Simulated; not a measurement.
# CaTl: the relaxed cell by functional

The starting cell is an entry of the Crystallography Open Database (1963):

```xyz
2
Lattice="3.8470 0.0000 0.0000 0.0000 3.8470 0.0000 0.0000 0.0000 3.8470" Properties=species:S:1:pos:R:3 pbc="T T T"
Ca    0.0000    0.0000    0.0000
Tl    1.9235    1.9235    1.9235
```

Atoms and cell were relaxed at zero pressure with plane-wave PAW DFT (one set of PAW datasets, made under PBE, for all functionals; 420 eV; 8×8×8 Γ-centred mesh, fermi-dirac occupations of width 0.100 eV; no spin polarisation, no spin-orbit coupling, no dispersion correction), keeping the symmetry (Pm-3m, No. 221).

Task: Which functional gives the smallest cell, and how wide is the spread?

Result: The relaxed conventional cells:

| functional | a (Å) | volume (Å³/atom) | formation energy (eV/atom) |
| --- | --- | --- | --- |
| LDA | 3.758 | 26.54 | -0.563 |
| PBEsol | 3.826 | 28.00 | -0.497 |
| PBE | 3.906 | 29.80 | -0.442 |
| the entry | 3.847 | 28.47 | – |

LDA gives the smallest volume and PBE the largest, 12.3 % more, the usual order, since LDA overbinds and PBE's gradient terms loosen the lattice. Against the entry's volume: LDA -6.8 %, PBEsol -1.7 %, PBE +4.7 %. No verdict is drawn from this: the entry is old or was flagged in a check, so the entry may be off as well as the functionals. The formation energies span 0.12 eV an atom, lowest under LDA.

Caveats: each relaxation keeps the start's symmetry, so a distorted cell may lie lower; computed cells are at 0 K with fixed nuclei, while the entry holds thermal expansion, often some tenths of a per cent in volume and more in soft crystals; no spin-orbit coupling, which moves formation energies of heavy elements; formation energies are at zero smearing against the elements' usual phases under the same functional, gases as free molecules, uncorrected.

Cost: 4 timed runs behind this (inputs of 2 atoms) needed 3.9 to 4.8 s of wall time each, on 2 threads of Arm Neoverse V2. Launch command: `dft run input.yaml --threads 2 --pin off --max-ram 5632MiB --backend cpu --events-out ev --progress --plain --runs-dir out`. The hosts were shared with other jobs. The program was a development build.
